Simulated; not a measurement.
Crystal: CrB2.

```
CELL_PARAMETERS angstrom
2.97000 0.00000 0.00000
-1.48500 2.57210 0.00000
0.00000 0.00000 3.07000
ATOMIC_POSITIONS crystal
Cr 0.00000 0.00000 0.00000
B 0.66667 0.33333 0.50000
B 0.33333 0.66667 0.50000
```

Base run:

| Quantity | Value |
| --- | --- |
| Program | unnamed code |
| Functional | PBEsol |
| Potentials or basis | built-in PAW |
| Cutoff | 420 eV |
| Density cutoff | 1680 eV |
| k mesh | 10 × 10 × 9 |
| Occupations | fermi-dirac, width 0.05 eV |
| Spin | collinear spin, ferromagnetic start |
| Starting moments | [3.0, 0.0, 0.0] μB |
| Hubbard terms | Cr d U = 4 eV |

Its results: band gap on the k mesh none (metal or under the smearing width); pressure 11.6 GPa; net moment 2.56 μB per cell; site moments Cr +2.57; B -0.09 μB.

Problem. After a change of settings the same cell gave: band gap on the k mesh none (metal or under the smearing width); pressure -4.1 GPa; net moment 1.88 μB per cell; site moments Cr +1.82; B -0.04 μB. Which change was it?
A. functional from PBEsol to r2SCAN; cutoff from 420 eV to 500 eV; density cutoff from 1680 eV to 2000 eV; hubbard terms from Cr d U = 4 eV to none; hubbard projectors from ortho-atomic (the default) to none
B. hubbard terms from Cr d U = 4 eV to Cr d U = 5 eV
C. hubbard terms from Cr d U = 4 eV to Cr d U = 1 eV
D. functional from PBEsol to BLYP; hubbard terms from Cr d U = 4 eV to none; hubbard projectors from ortho-atomic (the default) to none

Solution. C.

Caveats: the magnetic or orbital state may not be the lowest; a cell with one magnetic atom can't hold antiferromagnetic order, which such compounds often take; the PAW data sets come from PBE, with cores solved anew for the run's functional, which leaves a small shift of forces and pressure; the U is typed as a test and isn't derived for this compound; the density of states is complete only up to the lowest level of the last band computed.

Not every run made on this cell is shown here.

Timing: 9 timed runs behind this (inputs of 3 atoms) took 1.7 to 70 s of wall time each (median 7.3 s), on 2 threads of various AMD EPYC, Arm Neoverse and Intel Xeon processors. Among them: LDA band structure, 1.7 s; BLYP band structure, 3.4 s; r2SCAN band structure, 6.2 s. Launch command: `dft run input.yaml --threads 2 --pin off --max-ram 5632MiB --backend cpu --events-out ev --progress --plain --runs-dir out`. This isn't a like-for-like benchmark. The hosts were shared with other jobs. The program was a development build.
